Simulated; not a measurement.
Zr2H2Pd:

```xyz
5
Lattice="-1.5947 1.5947 6.4227 1.5947 -1.5947 6.4227 1.5947 1.5947 -6.4227" Properties=species:S:1:pos:R:3 pbc="T T T"
Pd    0.0000    0.0000    0.0000
Zr    0.0000    0.0000    4.5811
Zr    0.0000    0.0000    8.2642
H     1.5947    0.0000    3.2113
H     0.0000    1.5947    3.2113
```

The cell comes from a database or a generator and needn't be the stable form of this composition.

Base run:

```yaml
Program: an electronic-structure code
Functional: PBEsol
Potentials_or_basis: built-in PAW
Cutoff: 420 eV
Density_cutoff: 1680 eV
k_mesh: 12 × 12 × 12
Occupations: fermi-dirac, width 0.05 eV
Spin: no spin polarisation
```

Its results: band gap on the k mesh none (metal or under the smearing width); pressure -5.7 GPa; largest force 0.056 eV/Å.

Task: The run is repeated on the same cell with these changes: functional from PBEsol to r2SCAN; cutoff from 420 eV to 500 eV; density cutoff from 1680 eV to 2000 eV. What comes out?

Result: Band gap on the k mesh none (metal or under the smearing width); pressure -2.1 GPa; largest force 0.005 eV/Å.

Caveats: the PAW data sets come from PBE, with cores solved anew for the run's functional, which leaves a small shift of forces and pressure.

Not every run made on this cell is shown here.

Wall times with 5 atoms in the input: PBEsol band structure, 15 s; r2SCAN band structure, 34 s. They ran on 2 threads of Arm Neoverse V1. Launch command: `dft run input.yaml --threads 2 --pin off --max-ram 5632MiB --backend cpu --events-out ev --progress --plain --runs-dir out`. Each time covers all that its run computed. The hosts were shared with other jobs. The program was a development build.
